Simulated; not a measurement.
AlGaN2 (P-4m2) from a database of computed structures at its r2SCAN geometry, run in a PAW code at 4 levels of theory. Calculated for a static, non-magnetic cell.

The LDA input:
```yaml
crystal:
  lattice:
    - [3.1384692812, 0.0, 0.0]
    - [0.0, 3.1384692812, 0.0]
    - [0.0, 0.0, 4.4227212002]
  atoms:
    - { symbol: Al, position: [0.5, 0.5, 0.5] }
    - { symbol: Ga, position: [0.0, 0.0, 0.0] }
    - { symbol: "N", position: [0.5, 0.0, 0.7390927671] }
    - { symbol: "N", position: [0.0, 0.5, 0.2609072329] }
kpoints:
  mp_grid: { grid: [8, 8, 6] }
  band_path:
    path:
      - [0.0, 0.0, 0.0]
      - [0.0, 0.5, 0.0]
      - [0.5, 0.5, 0.0]
      - [0.0, 0.0, 0.5]
      - [0.0, 0.5, 0.5]
      - [0.5, 0.5, 0.5]
    npoints: 1
hamiltonian:
  xc: lda
scf:
  occupations: { method: fixed }
  n_extra_bands: 5
output:
  forces: true
  stress: true
  eigenvalues: true
```

Main results, then, where recorded, the levels near the gap in eV from the Fermi energy (columns number the bands from 0), one row a point of the path (Γ, X, M, Z, R, A):
```
Crystal: 4 atoms, lattice volume = 43.564 Å³
Symmetry: 8 space group operations
Space group: P-4m2 (ITA 115)
```
```
Basis set: ecut = 420 eV, 855 PW (Γ)
k-points: 60 of 384 (time reversal used)
SCF converged after 6 iterations
Free energy (F): -4971.876290 eV
Fermi energy:    8.107375 eV
--- Forces (eV/Å), atoms counted from 1 ---
  atom   1  Al      0.00000      0.00000      0.00000
  atom   2  Ga      0.00000      0.00000      0.00000
  atom   3  N       0.00000      0.00000      0.10984
  atom   4  N       0.00000      0.00000    -0.10984
--- Stress (GPa, compression-positive) ---
       -4.571753       0.000000       0.000000
        0.000000      -4.571753       0.000000
        0.000000       0.000000      -4.771772
  P = ⅓ Tr σ = -4.6384 GPa (-46.384 kbar)
```
```tsv
band_9	band_10	band_11	band_12	band_13	band_14	band_15
-2.342	-0.230	0.000	0.000	2.873	3.503	7.464
-2.971	-2.907	-0.985	-0.697	7.029	7.084	7.941
-2.307	-2.283	-2.283	-2.272	3.247	3.247	6.177
-1.564	-1.564	-1.007	-1.007	5.202	5.338	7.810
-0.962	-0.876	-0.618	-0.574	5.114	6.498	9.073
-4.007	-3.270	-3.253	-3.253	6.109	6.109	8.706
```

LDA gives a direct gap of 2.87 eV at Γ.

Task: In the first input these blocks are replaced (the band path and keys that only write files left aside):
```yaml
hamiltonian:
  xc: r2scan
```
What comes out?

Result:
```
Basis set: ecut = 500 eV, 1093 PW (Γ)
k-points: 60 of 384 (time reversal used)
SCF converged after 8 iterations
Free energy (F): -5104.807967 eV
Fermi energy:    8.171326 eV
--- Forces (eV/Å), atoms counted from 1 ---
  atom   1  Al      0.00000      0.00000      0.00000
  atom   2  Ga      0.00000      0.00000      0.00000
  atom   3  N       0.00000      0.00000    -0.00045
  atom   4  N       0.00000      0.00000      0.00045
--- Stress (GPa, compression-positive) ---
       -0.002295       0.000000       0.000000
        0.000000      -0.002295       0.000000
        0.000000       0.000000      -0.007327
  P = ⅓ Tr σ = -0.0040 GPa (-0.040 kbar)
```
```tsv
band_9	band_10	band_11	band_12	band_13	band_14	band_15
-2.394	-0.214	0.000	0.000	3.369	4.089	8.390
-2.979	-2.903	-1.042	-0.673	7.805	7.840	8.743
-2.349	-2.319	-2.319	-2.316	3.846	3.846	7.041
-1.622	-1.622	-0.995	-0.995	5.829	5.991	8.730
-1.021	-0.907	-0.617	-0.553	5.840	7.306	10.024
-4.024	-3.347	-3.240	-3.240	6.785	6.785	9.660
```
The r2SCAN gap is direct at Γ: 3.37 eV. The mean stress is close to zero (0.00 GPa).

DDH-PBE0. Against the first input these blocks differ (the band path and keys that only write files left aside):
```yaml
crystal:
  host: atoms
kpoints:
  mp_grid: { grid: [6, 6, 4] }
hamiltonian:
  xc:
    exchange: pbe
    correlation: pbe
    exx: { coeff: inverse_dielectric }
```

```
ε∞ on k-mesh 4×4×4 of a primitive cell: xx 5.1532, yy 5.1532, zz 5.1407; 3/Tr ε∞, of that cell with its empty space = 0.1942114450168025
Basis set: ecut = 420 eV, 855 PW (Γ)
k-points: 30 of 144 (time reversal used)
hybrid outer 1: dexx = +7.254e-3 eV, tail = 1.33e-5 eV
hybrid outer 2: dexx = +1.845e-7 eV, tail = 4.83e-9 eV, Δε = 1.75e-3 eV, ΔF = 6.73e-4 eV/Å
hybrid SCF converged: 2 outer / 11 inner (+2 warm-up)
Free energy (F): -5093.076433 eV
Fermi energy:    7.470860 eV
--- Forces (eV/Å), atoms counted from 1 ---
  atom   1  Al      0.00000      0.00000      0.00000
  atom   2  Ga      0.00000      0.00000      0.00000
  atom   3  N       0.00000      0.00000      0.00623
  atom   4  N       0.00000      0.00000    -0.00623
--- Stress (GPa, compression-positive) ---
        0.838682       0.000000       0.000000
        0.000000       0.838682       0.000000
        0.000000       0.000000       0.779818
  P = ⅓ Tr σ = 0.8191 GPa (8.191 kbar)
```
```tsv
band_9	band_10	band_11	band_12	band_13	band_14	band_15
-2.495	-0.213	0.000	0.000	4.410	5.035	9.358
-3.128	-3.059	-1.111	-0.687	8.895	9.050	9.789
-2.477	-2.410	-2.410	-2.376	4.787	4.787	8.148
-1.698	-1.698	-1.047	-1.047	6.854	7.075	9.876
-1.088	-0.953	-0.639	-0.563	6.968	8.285	11.121
-4.189	-3.557	-3.390	-3.390	7.818	7.818	10.993
```

With DDH-PBE0 the gap is 4.41 eV and direct, at Γ. The mean pressure is +0.8 GPa (compression positive), so DDH-PBE0 would enlarge the cell's volume. (The program warns that its thresholds are loose for a hybrid's stress.)

Task: Another run on the same cell gave
```
Basis set: ecut = 420 eV, 855 PW (Γ)
k-points: 30 of 144 (time reversal used)
hybrid outer 1: dexx = +1.508e-2 eV, tail = 4.19e-5 eV
hybrid outer 2: dexx = +7.095e-7 eV, tail = 2.38e-8 eV, Δε = 3.26e-3 eV, ΔF = 5.67e-4 eV/Å
hybrid SCF converged: 2 outer / 10 inner (+2 warm-up)
Free energy (F): -5093.386911 eV
Fermi energy:    7.184489 eV
--- Forces (eV/Å), atoms counted from 1 ---
  atom   1  Al      0.00000      0.00000      0.00000
  atom   2  Ga      0.00000      0.00000      0.00000
  atom   3  N       0.00000      0.00000      0.03208
  atom   4  N       0.00000      0.00000    -0.03208
--- Stress (GPa, compression-positive) ---
       -0.432304       0.000000       0.000000
        0.000000      -0.432304       0.000000
        0.000000       0.000000      -0.483496
  P = ⅓ Tr σ = -0.4494 GPa (-4.494 kbar)
```
```tsv
band_9	band_10	band_11	band_12	band_13	band_14	band_15
-2.542	-0.210	0.000	0.000	4.873	5.462	9.854
-3.180	-3.111	-1.142	-0.690	9.394	9.609	10.289
-2.533	-2.452	-2.452	-2.406	5.216	5.216	8.663
-1.735	-1.735	-1.062	-1.062	7.323	7.565	10.426
-1.119	-0.974	-0.648	-0.566	7.479	8.779	11.679
-4.255	-3.640	-3.437	-3.437	8.290	8.290	11.607
```
Which level of theory and mesh gave it?

Result: It is PBE0, judged by the exchange loop and the size of the gap (a near hybrid could fit too), on 6×6×4; the blocks that differ from the first input, but for the band path:
```yaml
kpoints:
  mp_grid: { grid: [6, 6, 4] }
hamiltonian:
  xc: pbe0
```
PBE0 gives a direct gap of 4.87 eV at Γ. The mean stress, -0.4 GPa, is small, and the program warns that its thresholds are loose for a hybrid's stress.

Small level splittings and stresses of the hybrids carry the error of their coarser meshes.

Totals of different functionals can't be compared.

The meshes of the hybrids are coarse, so their gaps aren't converged to the digits shown.

Run times: 8 timed runs behind this (inputs of 4 atoms) needed 2.4 to 57 s of wall time each (median 16 s), on 2 threads of Arm Neoverse V2. Among them: LDA single point, 2.4 s; PBE band structure, 3.8 s; r2SCAN single point, 6.4 s; PBE relaxation, 14 s; r2SCAN relaxation, 19 s; PBE0 single point, 42 s. Launch command: `dft run input.yaml --threads 2 --pin off --max-ram 2211MiB --backend cpu --events-out ev --progress --plain --runs-dir out`. Each time covers all that its run computed. The machines were shared with other jobs. The program was a development build.
